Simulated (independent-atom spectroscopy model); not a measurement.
Simulated microprobe data: single-scattering Monte Carlo (8000 tracks, Dirac elastic cross sections, Joy-Luo stopping), k-ratios against notional pure-element standards, absorption on the way out, no fluorescence or Coster-Kronig feeding. H to Be give no line.

Question: At 10 keV and take-off angle 40° a compound of density 5.68 g/cm³ gives the k-ratios Sn Lα 0.727, P Kα 0.219. It holds only these elements. What is its simplest formula?

Answer: The composition follows by iterating the matrix correction: SnP, with mass fractions Sn 79.3 %, P 20.7 %. The matrix corrections, mass fraction over k-ratio, are Sn 1.09, P 0.95; the escaping fractions of the generated X-rays are Sn 0.94, P 0.84.

Run: 0.48 s of CPU time on 1 thread of Intel(R) Xeon(R) Processor @ 2.60GHz (shared host), peak memory 0.87 GiB. The time includes the standards where they had not yet been cached.
